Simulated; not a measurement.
CrN: equation of state with r2SCAN

The system is CrN.

```
CELL_PARAMETERS angstrom
0.00000 2.19986 2.19986
2.19986 0.00000 2.19986
2.19986 2.19986 0.00000
ATOMIC_POSITIONS crystal
Cr 0.75000 0.75000 0.75000
N 0.00000 0.00000 0.00000
```

The cell comes from a database or a generator and needn't be the stable form of this composition.

```yaml
Program: an electronic-structure code
Task: equation of state
Functional: r2SCAN
Potentials_or_basis: built-in PAW
Cutoff: 500 eV
Density_cutoff: 2000 eV
k_mesh: 10 × 10 × 10
Occupations: fermi-dirac, width 0.05 eV
Spin: collinear spin, ferromagnetic start
Starting_moments: "[3.0, 0.0] μB"
```

```json
{
 "Equilibrium volume": "10.58 Å³/atom",
 "Bulk modulus": "220 GPa",
 "Pressure derivative of the bulk modulus": "4.4"
}
```

Energy against volume, from the lowest point:
```tsv
volume (Å³/atom)	energy (meV/atom)
10.007	23.43
10.220	8.76
10.433	1.21
10.646	0.00
10.859	4.46
11.072	14.07
11.285	28.24
```

All runs of the series together: 49 s on 2 threads of Arm Neoverse V1 (shared host).

Caveat: the magnetic or orbital state may not be the lowest; the PAW data sets were made with another functional, which shifts forces and pressure a little.
